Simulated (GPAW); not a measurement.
Runs of GPAW 26.7.0 on Ni. Symmetry: Fm-3m, No. 225, cubic system. Conventional cell: a = 3.475 Å, b = 3.475 Å, c = 3.475 Å, α = 90.00°, β = 90.00°, γ = 90.00°. Ni (site symmetry m-3m) has 12 Ni at 2.46 Å as nearest neighbours. 

```csv
task,level,potentials or basis,cell,smearing,band path,band points,optimizer,fmax,max steps,gap on the mesh (eV),pressure (GPa),moment (μB),relaxed volume (Å³/atom)
band structure,revPBE,"the program's PAW data sets (release 1.2.1) made for this functional, pw",as given,fermi-dirac 0.05 eV,"GXWKGLUWLK,UX",80,-,-,-,-,(b),0.63,-
single point,RPBE,"the program's PAW data sets (release 1.2.1) made for this functional, pw",as given,gaussian 0.02 eV,-,-,-,-,-,none,17.0,0.64,-
relaxation of cell and atoms,revPBE+D3(BJ),"the program's PAW data sets (release 1.2.1) made for this functional, pw",relaxed,fermi-dirac 0.05 eV,-,-,FIRE,0.05 eV/Å,100,none,0.7,0.63,-
relaxation of cell and atoms,revPBE,"the program's PAW data sets (release 1.2.1) made for this functional, pw",relaxed,fermi-dirac 0.05 eV,-,-,FIRE,0.02 eV/Å,40,none,-0.2,0.64,(c)
single point,RPBE,"the program's PAW data sets (release 1.2.1) made for this functional, pw",as given,gaussian 0.05 eV,-,-,-,-,-,none,17.0,0.64,-
relaxation of cell and atoms,revPBE+D4,"the program's PAW data sets (release 1.2.1) made for this functional, pw",relaxed,fermi-dirac 0.05 eV,-,-,LBFGS,0.02 eV/Å,40,none,0.0,0.64,(a)
relaxation of cell and atoms,RPBE+D4,"the program's PAW data sets (release 1.2.1) made for this functional, pw",relaxed,fermi-dirac 0.05 eV,-,-,LBFGS,0.01 eV/Å,100,none,0.0,0.64,10.65
relaxation of cell and atoms,BLYP+D4,"PAW data sets generated in the run's folder for this functional, pw",relaxed,fermi-dirac 0.05 eV,-,-,BFGS,0.01 eV/Å,60,none,0.1,0.62,10.75
relaxation of cell and atoms,BLYP+D3(BJ),"PAW data sets generated in the run's folder for this functional, pw",relaxed,fermi-dirac 0.05 eV,-,-,LBFGS,0.02 eV/Å,60,none,0.0,0.62,10.59
single point,LDA,"the program's PAW data sets (release 1.2.1) made for this functional, pw",as given,gaussian 0.02 eV,-,-,-,-,-,none,-8.4,0.62,-
band structure,BLYP,"PAW data sets generated in the run's folder for this functional, pw",as given,fermi-dirac 0.05 eV,"GXWKGLUWLK,UX",100,-,-,-,-,19.4,0.62,-
relaxation of cell and atoms,BLYP,"PAW data sets generated in the run's folder for this functional, pw",relaxed to -1 GPa,fermi-dirac 0.05 eV,-,-,BFGS,0.05 eV/Å,100,none,-1.0,0.63,-
```

Alike in all rows: spin collinear, ferromagnetic start; k mesh 13 × 13 × 13; cutoff (eV) 600.

**Question.** Fill in the values left out.

**Answer.** (a) 10.63; (b) 15.3; (c) 11.24.

Caveats: the stock nickel data set gives pressures a few GPa off other programs; each step starts from the last one's moments, so a moment once lost doesn't come back (some runs); the real-space grid changes only in steps as the cell moves (some runs); pairwise dispersion overbinds metals, which lowers pressure and volume (some runs); so large a pressure means that the cell lies far from this level's equilibrium, or that cutoff or potentials fall short (some runs); the relaxation stopped at its first step, so nothing moved (some runs).

A gap of «none» marks a metal or a gap under the smearing width.

Runs at the PBE level aren't shown here.

Cost: 12 timed runs behind this needed 16 to 99 s of wall time each (median 33 s), on one thread of Intel Xeon Platinum 8488C (Sapphire Rapids). Of these: LDA single point, 17 s; revPBE+D3(BJ) cell relaxation, 18 s; BLYP band structure, 27 s; BLYP+D4 cell relaxation, 44 s; revPBE+D4 cell relaxation, 49 s; revPBE cell relaxation, 99 s. Each time covers all that its run computed. The hosts were shared with other jobs.
